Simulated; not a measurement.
**BaCo2As2: relaxation of cell and atoms with PBE+D4**

The system is BaCo2As2.

```
Ba As Co
1.0
    -2.00097    2.00097    6.19561
     2.00097   -2.00097    6.19561
     2.00097    2.00097   -6.19561
Ba As Co
1 2 2
Direct
  0.00000 0.00000 0.00000
  0.34292 0.34292 0.00000
  0.65708 0.65708 0.00000
  0.25000 0.75000 0.50000
  0.75000 0.25000 0.50000
```

The cell is a database's computed one.

```yaml
Program: an electronic-structure code
Task: relaxation of cell and atoms
Functional: PBE
Dispersion: D4
Potentials_or_basis: built-in PAW
Cutoff: "420 eV (not typed: the program's choice for these potentials)"
k_mesh: 9 × 9 × 9
Occupations: fermi-dirac, width 0.05 eV
Spin: collinear spin, ferromagnetic start
Starting_moments: "[0.0, 0.0, 0.0, 2.0, 2.0] μB"
```

```json
{
 "Relaxed volume": "19.05 Å³/atom",
 "Relaxed cell": "a = 6.869 Å, b = 6.869 Å, c = 6.869 Å, α = 147.09°, β = 147.09°, γ = 47.22°",
 "Space group after relaxing (to 0.05 Å)": "I4/mmm (No. 139)",
 "Energy gained by relaxing": "13.9 meV/atom",
 "Ionic steps": "8",
 "Pressure after relaxing": "0.0 GPa",
 "Band gap on the k mesh": "none (metal or under the smearing width)",
 "Net moment": "0.79 μB per cell",
 "Absolute moment": "0.87 μB per cell",
 "Site moments": "Ba +0.02; As +0.00; Co +0.37 μB"
}
```

Step by step:
```
step  energy change (eV)  largest force (eV/Å)  volume (Å³)
   1              0.0000                0.5409        99.23
   2             -0.0536                0.0612        94.23
   3             -0.0641                0.0380        95.43
   4             -0.0688                0.0236        95.67
   5             -0.0701                0.0008        95.48
   6             -0.0703                0.0022        95.33
   7             -0.0704                0.0017        95.27
   8             -0.0695                0.0017        95.27
```

Final structure:
```cif
data_structure
_symmetry_space_group_name_H-M 'P 1'
_symmetry_Int_Tables_number 1
_cell_length_a 6.8686
_cell_length_b 6.8686
_cell_length_c 6.8686
_cell_angle_alpha 147.095
_cell_angle_beta 147.095
_cell_angle_gamma 47.223
_cell_volume 95.27
loop_
_atom_site_label
_atom_site_type_symbol
_atom_site_fract_x
_atom_site_fract_y
_atom_site_fract_z
_atom_site_occupancy
Ba1 Ba 0.00000 0.00000 0.00000 1
As1 As 0.34938 0.34938 0.00000 1
As2 As 0.65062 0.65062 0.00000 1
Co1 Co 0.25000 0.75000 0.50000 1
Co2 Co 0.75000 0.25000 0.50000 1
```

Levels at points of the mesh, in eV from the Fermi level:
Spin up:
```
           k point  band 34  band 35  band 36  band 37  band 38  band 39  band 40  band 41
(0.00, 0.00, 0.00)    -0.93    -0.73    -0.73    -0.54     0.17     2.21     2.21     2.29
```
Spin down:
| k point | band 33 | band 34 | band 35 | band 36 | band 37 | band 38 | band 39 | band 40 |
| --- | --- | --- | --- | --- | --- | --- | --- | --- |
| (0.00, 0.00, 0.00) | -1.14 | -0.70 | -0.49 | -0.49 | 0.19 | 0.24 | 2.34 | 2.36 |

Run time: 4.3 min on 2 threads of Intel(R) Xeon(R) Platinum 8175M CPU @ 2.50GHz (Skylake/Cascade Lake), on a shared host, peak memory 0.88 GiB.

Caveat: the plane-wave basis is chosen anew once the cell has moved, so the energies of steps on either side of that aren't comparable; pairwise dispersion overbinds metals, which lowers pressure and volume. Spin-orbit coupling is left out, which matters for the levels of Ba.
